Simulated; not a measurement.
# K₂CuF₄, single point

The cell (7 atoms) is K₂CuF₄ as a measured crystal structure (space group I4/mmm). Source: COD entry 1527502; it may be a high-temperature, high-pressure or metastable form.

All numbers below come from a development build ahead of 0.2.0, DFT, PBEsol, PAW, plane waves, scalar-relativistic.

The input:

```yaml
crystal:
  lattice:
    - [-2.0735, 2.0735, 6.365]
    - [2.0735, -2.0735, 6.365]
    - [2.0735, 2.0735, -6.365]
  atoms:
    - { symbol: F, position: [0.0, 0.5, 0.5] }
    - { symbol: F, position: [0.5, 0.0, 0.5] }
    - { symbol: K, position: [0.3569, 0.3569, 0.0] }
    - { symbol: K, position: [0.6431, 0.6431, 0.0] }
    - { symbol: Cu, position: [0.0, 0.0, 0.0], spin: 0.03 }
    - { symbol: F, position: [0.1523, 0.1523, 0.0] }
    - { symbol: F, position: [0.8477, 0.8477, 0.0] }
magnetization:
  spin_polarized: true
hamiltonian:
  xc: pbesol
  pseudopotentials: { kind: paw }
basis:
  ecutwfc: 420
kpoints:
  mp_grid: { grid: [5, 5, 7] }
scf:
  occupations: { method: gaussian, width: 0.1 }
  lower_state_search: "off"
output:
  forces: true
  stress: true
```

Command:
```sh
dft run input.yaml --threads 2 --pin off --max-ram 5120MiB --backend cpu --events-out ev --progress --plain --runs-dir out
```

Output (shortened):

```
Warning: crystal.symmetry: narrowed to the stabiliser of the k-point mesh — unitary ops 16 → 4; excluded 12 operations that carry a point of the 5×5×7 mesh (shift [0, 0, 0]) off the mesh (the run samples exactly the mesh kpoints.mp_grid names, as under crystal.symmetry.detect: false, and its converged state has the mesh's symmetry, not the crystal's; [...]
basis.fft_grid_basis auto: the FFT boxes are laid along the combinations [[1, 0, 1], [0, 1, 1], [0, 0, 1]] of the cell's own vectors, 4.147, 4.147 and 7.008 Å long. The dense box has 30×30×48 points. Along the cell's own vectors, as sized, it would have 48×48×48, 2.56 times as many. [...]
Pseudopotentials: kind: paw
Pseudopotential: F, paw, valence charge 7, recommended cutoff 420 eV (normal), F.paw
Pseudopotential: K, paw, valence charge 9, recommended cutoff 420 eV (normal), K.paw
Pseudopotential: Cu, paw, valence charge 19, recommended cutoff 420 eV (normal), Cu.paw
Functional definition: PBEsol
Crystal: 7 atoms, lattice volume = 109.463 Å³
Basis set: ecut = 420 eV, 2153 PW (Γ), FFT grids on a1+a3, a2+a3, a3, exchange–correlation on 60×60×96 points (8 copies of the dense FFT grid, shifted against one another)
Bands: 40, of which v1, the nominal top of the filled ones, is band 33 counted from 1 (32 counted from 0)
Symmetry: 4 space group operations
k-points: 54 of 175
Non-local potential: F, projectors of the file, l = 0: 2, l = 1: 2, l = 2: 1
Non-local potential: K, projectors of the file, l = 0: 3, l = 1: 2, l = 2: 2
Non-local potential: Cu, projectors of the file, l = 0: 3, l = 1: 2, l = 2: 3, l = 3: 1
PAW frozen core: F, regenerated for the run's functional, and the local potential with it (the file was generated under x = pbe(κ = 0.804, μ = 0.2195149727645171), c = pbe(β = 0.06672455060314922))
PAW frozen core: K, regenerated for the run's functional, and the local potential with it (the file was generated under x = pbe(κ = 0.804, μ = 0.2195149727645171), c = pbe(β = 0.06672455060314922))
PAW frozen core: Cu, regenerated for the run's functional, and the local potential with it (the file was generated under x = pbe(κ = 0.804, μ = 0.2195149727645171), c = pbe(β = 0.06672455060314922))
Initial density: superposition of atomic densities (chi_scale 0.1, normalization cell, long waves kept (reshape's long-wave potential 0.11 eV rms))
Starting moments: Σ|m| = 0.03 μB on 1 of 7 sites
Initial wavefunctions: pseudopotential atomic-orbital guess
Functional: x = pbesol(κ = 0.804, μ = 0.12345679012345678), c = pbesol(β = 0.046)
SCF iter   1: F=—  HF=-12837.932690 eV  |F-HF|=—  |Δ(HF+E_count)|=         —  Δρ=1.14e-1 (↑1.12e-1 ↓1.14e-1)  dr2=4.40e1  dr2_m=1.62e-3  M=0.011 μB ∫|m|=0.011 μB  β_m=0.30  ethr=3.10e-3  ⟨swp⟩=8.1  Hψ=19247  notcnv=0
preconditioner: auto → Kerker (q_TF=auto, 2.501 Å⁻¹)  [metal: Δε(μ)=0.005 eV  Ē_g=13.862 eV  σ=0.100 eV  W_gap=0.03  n_scr=32 (ndim 8)  ℏωp=25.8 eV  f_vac=0.081  D(μ)=4.28/eV (n_scr^D=32)]
spin=Collinear: Kerker preconditioning applied to the charge; magnetization (m = ρ↑ − ρ↓) channel mixes plain (no charge-response kernel on spin).
SCF iter   2: F=—  HF=-12828.955089 eV  |F-HF|=—  |Δ(HF+E_count)|=    8.98e0  Δρ=3.05e-2 (↑3.02e-2 ↓3.05e-2)  dr2=5.24e0  dr2_m=7.91e-5  M=0.026 μB ∫|m|=0.026 μB  β_m=0.30  ethr=3.10e-3  ⟨swp⟩=3.5  Hψ=10704  notcnv=0  defer=263
SCF iter   3: F=—  HF=-12827.807156 eV  |F-HF|=—  |Δ(HF+E_count)|=    1.15e0  Δρ=1.60e-2 (↑1.58e-2 ↓1.60e-2)  dr2=1.96e0  dr2_m=2.02e-4  M=0.036 μB ∫|m|=0.036 μB  β_m=1.00  ethr=3.10e-3  ⟨swp⟩=2.6  Hψ=7582  notcnv=0  defer=259
SCF iter   4: F=—  HF=-12827.423272 eV  |F-HF|=—  |Δ(HF+E_count)|=   3.84e-1  Δρ=1.14e-2 (↑1.08e-2 ↓1.14e-2)  dr2=7.20e-1  dr2_m=1.03e-3  M=0.058 μB ∫|m|=0.059 μB  β_m=1.00  ethr=3.01e-3  ⟨swp⟩=3.1  Hψ=8338  notcnv=0  defer=247
SCF iter   5: F=—  HF=-12827.273978 eV  |F-HF|=—  |Δ(HF+E_count)|=   1.49e-1  Δρ=8.80e-3 (↑7.18e-3 ↓8.80e-3)  dr2=3.05e-1  dr2_m=2.28e-3  M=0.093 μB ∫|m|=0.094 μB  β_m=1.00  ethr=1.11e-3  ⟨swp⟩=3.8  Hψ=8935  notcnv=0  defer=243
SCF iter   6: F=—  HF=-12827.184515 eV  |F-HF|=—  |Δ(HF+E_count)|=   8.95e-2  Δρ=4.74e-3 (↑4.74e-3 ↓3.91e-3)  dr2=5.48e-2  dr2_m=2.25e-3  M=0.133 μB ∫|m|=0.135 μB  β_m=1.00  ethr=4.69e-4  ⟨swp⟩=3.1  Hψ=7008  notcnv=0  defer=241
SCF iter   7: F=—  HF=-12827.188683 eV  |F-HF|=—  |Δ(HF+E_count)|=   4.17e-3  Δρ=5.78e-3 (↑5.78e-3 ↓2.89e-3)  dr2=3.47e-2  dr2_m=4.95e-3  M=0.189 μB ∫|m|=0.193 μB  β_m=1.00  ethr=8.43e-5  ⟨swp⟩=2.2  Hψ=6876  notcnv=0  defer=239
SCF iter   8: F=—  HF=-12827.203704 eV  |F-HF|=—  |Δ(HF+E_count)|=   1.50e-2  Δρ=4.71e-3 (↑4.71e-3 ↓2.08e-3)  dr2=9.79e-3  dr2_m=1.01e-2  M=0.268 μB ∫|m|=0.273 μB  β_m=1.00  ethr=5.34e-5  ⟨swp⟩=2.0  Hψ=5573  notcnv=0  defer=239
SCF iter   9: F=—  HF=-12827.202853 eV  |F-HF|=—  |Δ(HF+E_count)|=   8.51e-4  Δρ=4.23e-3 (↑4.15e-3 ↓4.23e-3)  dr2=2.15e-3  dr2_m=1.73e-2  M=0.371 μB ∫|m|=0.378 μB  β_m=1.00  ethr=1.51e-5  ⟨swp⟩=2.0  Hψ=5842  notcnv=0  defer=239
SCF iter  10: F=—  HF=-12827.205799 eV  |F-HF|=—  |Δ(HF+E_count)|=   2.95e-3  Δρ=5.79e-3 (↑4.70e-3 ↓5.79e-3)  dr2=1.94e-3  dr2_m=2.72e-2  M=0.498 μB ∫|m|=0.509 μB  β_m=1.00  ethr=3.30e-6  ⟨swp⟩=2.0  Hψ=7680  notcnv=0  defer=239
SCF iter  11: F=—  HF=-12827.213183 eV  |F-HF|=—  |Δ(HF+E_count)|=   7.38e-3  Δρ=5.83e-3 (↑5.38e-3 ↓5.83e-3)  dr2=1.41e-3  dr2_m=3.13e-2  M=0.635 μB ∫|m|=0.649 μB  β_m=1.00  ethr=2.98e-6  ⟨swp⟩=2.0  Hψ=7837  notcnv=0  defer=239
[... 4 iterations left out ...]
spin-set hold released at iteration 15 (site moments' squared step at or under half its running peak, from the soft ceiling on): the magnetisation degrees of freedom join the quasi-Newton model from the next iteration; the mixer history was flushed
SCF iter  16: F=—  HF=-12827.295029 eV  |F-HF|=—  |Δ(HF+E_count)|=   2.30e-2  Δρ=2.22e-3 (↑1.98e-3 ↓2.22e-3)  dr2=5.20e-4  dr2_m=4.24e-3  M=0.983 μB ∫|m|=1.022 μB  β_m=0.52  ethr=5.18e-7  ⟨swp⟩=2.0  Hψ=7880  notcnv=0  defer=239
SCF iter  17: F=—  HF=-12827.321325 eV  |F-HF|=—  |Δ(HF+E_count)|=   2.63e-2  Δρ=8.79e-4 (↑3.28e-4 ↓8.79e-4)  dr2=4.24e-4  dr2_m=1.44e-4  M=1.000 μB ∫|m|=1.052 μB  β_m=0.57  ethr=5.18e-7  ⟨swp⟩=2.9  Hψ=8262  notcnv=0  defer=239
SCF iter  18: F=—  HF=-12827.321126 eV  |F-HF|=—  |Δ(HF+E_count)|=   1.99e-4  Δρ=2.57e-4 (↑2.44e-4 ↓2.57e-4)  dr2=2.17e-4  dr2_m=7.03e-6  M=1.000 μB ∫|m|=1.054 μB  β_m=0.58  ethr=5.18e-7  ⟨swp⟩=2.0  Hψ=8300  notcnv=0  defer=239
SCF iter  19: F=—  HF=-12827.321095 eV  |F-HF|=—  |Δ(HF+E_count)|=   3.10e-5  Δρ=2.13e-4 (↑1.32e-4 ↓2.13e-4)  dr2=4.71e-5  dr2_m=6.48e-6  M=1.000 μB ∫|m|=1.054 μB  β_m=0.53  ethr=3.34e-7  ⟨swp⟩=2.0  Hψ=7573  notcnv=0  defer=239
SCF iter  20: F=—  HF=-12827.320989 eV  |F-HF|=—  |Δ(HF+E_count)|=   1.06e-4  Δρ=1.04e-4 (↑6.55e-5 ↓1.04e-4)  dr2=1.44e-5  dr2_m=1.88e-6  M=1.000 μB ∫|m|=1.054 μB  β_m=0.77  ethr=7.24e-8  ⟨swp⟩=2.0  Hψ=6740  notcnv=0  defer=239
SCF iter  21: F=—  HF=-12827.320990 eV  |F-HF|=—  |Δ(HF+E_count)|=   1.35e-6  Δρ=5.81e-5 (↑4.40e-5 ↓5.81e-5)  dr2=5.98e-6  dr2_m=4.01e-7  M=1.000 μB ∫|m|=1.055 μB  β_m=0.77  ethr=2.22e-8  ⟨swp⟩=2.0  Hψ=6350  notcnv=0  defer=239
SCF iter  22: F=—  HF=-12827.320990 eV  |F-HF|=—  |Δ(HF+E_count)|=   9.22e-7  Δρ=1.55e-5 (↑1.01e-5 ↓1.55e-5)  dr2=1.01e-6  dr2_m=2.23e-8  M=1.000 μB ∫|m|=1.055 μB  β_m=0.84  ethr=9.20e-9  ⟨swp⟩=2.0  Hψ=5816  notcnv=0  defer=239
SCF iter  23: F=—  HF=-12827.320990 eV  |F-HF|=—  |Δ(HF+E_count)|=   2.70e-8  Δρ=7.04e-6 (↑5.23e-6 ↓7.04e-6)  dr2=3.95e-7  dr2_m=3.13e-9  M=1.000 μB ∫|m|=1.055 μB  β_m=0.92  ethr=1.55e-9  ⟨swp⟩=2.0  Hψ=5685  notcnv=0  defer=239
SCF iter  24: F=—  HF=-12827.320990 eV  |F-HF|=—  |Δ(HF+E_count)|=   1.34e-8  Δρ=6.98e-6 (↑5.83e-6 ↓6.98e-6)  dr2=1.77e-7  dr2_m=8.33e-10  M=1.000 μB ∫|m|=1.055 μB  β_m=0.78  ethr=6.08e-10  ⟨swp⟩=2.0  Hψ=6107  notcnv=0  defer=239
iter 25 met the thresholds in force, and the SCF goes on: an eigenvalue changes by 0.52 meV, over its tolerance of 0.50 meV (output.eigenvalues, Limitations)
SCF iter  25: F=-12827.320990 eV  HF=-12827.320990 eV  |F-HF|=1.51e-8  |Δ(HF+E_count)|=   2.07e-8  Δρ=2.14e-6 (↑1.78e-6 ↓2.14e-6)  dr2=3.44e-8  dr2_m=2.98e-10  M=1.000 μB ∫|m|=1.055 μB  β_m=0.77  ethr=1.54e-10  ⟨swp⟩=4.0  Hψ=11888  notcnv=0
SCF iter  26: F=-12827.320990 eV  HF=-12827.320990 eV  |F-HF|=5.80e-9  |Δ(HF+E_count)|=  9.13e-10  Δρ=1.05e-6 (↑8.37e-7 ↓1.05e-6)  dr2=1.45e-8  dr2_m=9.79e-11  M=1.000 μB ∫|m|=1.055 μB  ethr=5.29e-11  ⟨swp⟩=1.9  Hψ=12115  notcnv=0
SCF 1 converged in 26 iterations: F = -12827.320990 eV  dr2 = 1.45e-8
  greatest PAW one-centre occupation: 1.000 electrons in one spin orbital (limit 2), on the Cu atom at site 4 (counted from 0), in its partial waves of l = 0
SCF converged after 26 iterations
an eigenvalue changed by more than its tolerance at an iteration that met the thresholds in force, so the SCF went on 1 time: the last check found none over its tolerance
Magnetization: 1.0000 μB (33.0000 up, 32.0000 down)
Absolute magnetization: 1.0524 μB (∫|ρ↑−ρ↓|, with the PAW one-centre terms)
Spin contamination: 0.0010 ħ² per cell (⟨S²⟩ above its minimum at these occupations)
Per-site moments (μB) at R_I (Å): [(0.0773, 0.8553), (0.0773, 0.8553), (0.0004, 1.0743), (0.0004, 1.0743), (0.7150, 0.7997), (0.0624, 0.7997), (0.0624, 0.7997)]
Free energy (F): -12827.320990 eV
Harris-Foulkes:  -12827.320990 eV  (|F-HF|=5.80e-9)
Internal energy: -12827.315676 eV  (E = F + TS)
E sigma→0 (E₀):  -12827.318333 eV
Entropy (-TS):   -0.005314 eV (-0.759 meV/atom)
Fermi energy:    4.962999 eV
--- Per-component energies (eV) ---
  E_band       = -867.116987
  E_kinetic    = 1626.921012
  E_local      = -10415.178970  (includes V_loc(G=0)·N_el)
  E_nonlocal   = 716.871068
  E_hartree    = 4410.200713
  E_xc         = -669.308230
  E_vxc        = -846.759633  (∫ρ·V_xc dr)
  E_paw        = -3923.658981  (= ΣΔE_a)
  E_vpaw       = -769.381031  (= ΣTr[D̂ρ^β])
  E_aug_tail   = 0.008496  (compensation charges beyond the density's cutoff)
  E_ewald      = -4573.762526
  E_core_change = 0.591743  (= ΣΔE_core)
  E_smearing   = -0.005314  (= −TS)
  E_closure    = -0.000000  (closes the sum)
  Σ components = -12827.320990   (vs F -12827.320990, Δ=0.00e0)
--- Forces (eV/Å), atoms counted from 1 ---
  atom   1  F      0.00000000    -0.00000000    -0.00000000
  atom   2  F     -0.00000000     0.00000000    -0.00000000
  atom   3  K     -0.00002592    -0.00002592     0.13147407
  atom   4  K      0.00002592     0.00002592    -0.13147407
  atom   5  Cu     0.00000000     0.00000000    -0.00000000
  atom   6  F      0.00001893     0.00001893     0.02888309
  atom   7  F     -0.00001893    -0.00001893    -0.02888309
  max |Σ_I F_I| component: 0.00e0 eV/Å
--- Stress (GPa, compression-positive) ---
       -1.964524       0.000766       0.000083
        0.000766      -1.964524       0.000083
        0.000083       0.000083      -0.744092
  P = ⅓ Tr σ = -1.5577 GPa (-15.577 kbar)
```

Among 10 converged runs of this cell from various starts and settings, this end is the lowest found.

A semilocal functional without U tends to delocalise d and f electrons, and can give a metal where the real compound is an insulator. With one magnetic atom in the cell its copies can only be parallel; orders in a larger cell may lie lower. The mesh is too coarse to rank close states of a metal with certainty: differences of some tens of meV/atom may change, at times in sign. The mesh has less symmetry than the lattice, which lowers the symmetry of the run.

The run took 33 s on 2 threads of Arm Neoverse V2, on a shared host, peak memory 0.6 GiB.
